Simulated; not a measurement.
FeO2:

```xyz
3
Lattice="1.4959 0.8636 4.9211 -1.4959 0.8636 4.9211 0.0000 -1.7273 4.9211" Properties=species:S:1:pos:R:3 pbc="T T T"
Fe    0.0000    0.0000    7.3817
O     0.0000    0.0000    3.4264
O     0.0000    0.0000   11.3371
```

The cell comes from a database or a generator and needn't be the stable form of this composition.

Base run:

| Item | Value |
| --- | --- |
| Program | unnamed code |
| Functional | PBEsol |
| Potentials or basis | built-in PAW |
| Cutoff | 420 eV (not typed: the program's choice for these potentials) |
| k mesh | 9 × 9 × 9 |
| Occupations | fermi-dirac, width 0.05 eV |
| Spin | collinear spin, ferromagnetic start |
| Starting moments | [0.8, 0.0, 0.0] μB |
| Fixed moment | 0.8 μB |

Its results: pressure -27.5 GPa; site moments Fe +0.72; O +0.01 μB; largest force 1.988 eV/Å.

Question: After a change of settings the same cell gave: pressure -23.3 GPa; site moments Fe +1.94; O +0.03 μB; largest force 1.540 eV/Å. Which change was it?
A. fixed moment from 0.8 μB to 3 μB; moments at the start from [0.8, 0.0, 0.0] to [3.0, 0.0, 0.0]
B. fixed moment from 0.8 μB to 3.8 μB; moments at the start from [0.8, 0.0, 0.0] to [3.8, 0.0, 0.0]
C. fixed moment from 0.8 μB to 2.2 μB; moments at the start from [0.8, 0.0, 0.0] to [2.2, 0.0, 0.0]
D. fixed moment from 0.8 μB to 4.5 μB; moments at the start from [0.8, 0.0, 0.0] to [4.5, 0.0, 0.0]

Answer: C.

Caveats: the total moment is fixed, so each spin has its own Fermi level; a cell with one magnetic atom can't hold antiferromagnetic order, which such compounds often take; the PAW data sets come from PBE, with cores solved anew for the run's functional, which leaves a small shift of forces and pressure; forces of over 1 eV/Å show positions far from the minimum, so gaps and moduli don't describe the material at rest; the thresholds are loose for stress.

Run times: 7 timed runs behind this (PBEsol single point; inputs of 3 atoms) needed 11 to 17 s of wall time each (median 13 s), on 2 threads of Intel Xeon at 2.5 GHz (Skylake/Cascade Lake). Launch command: `dft run input.yaml --threads 2 --pin off --max-ram 5632MiB --backend cpu --events-out ev --progress --plain --runs-dir out`. The hosts were shared, so the times are rough. The program was a development build.
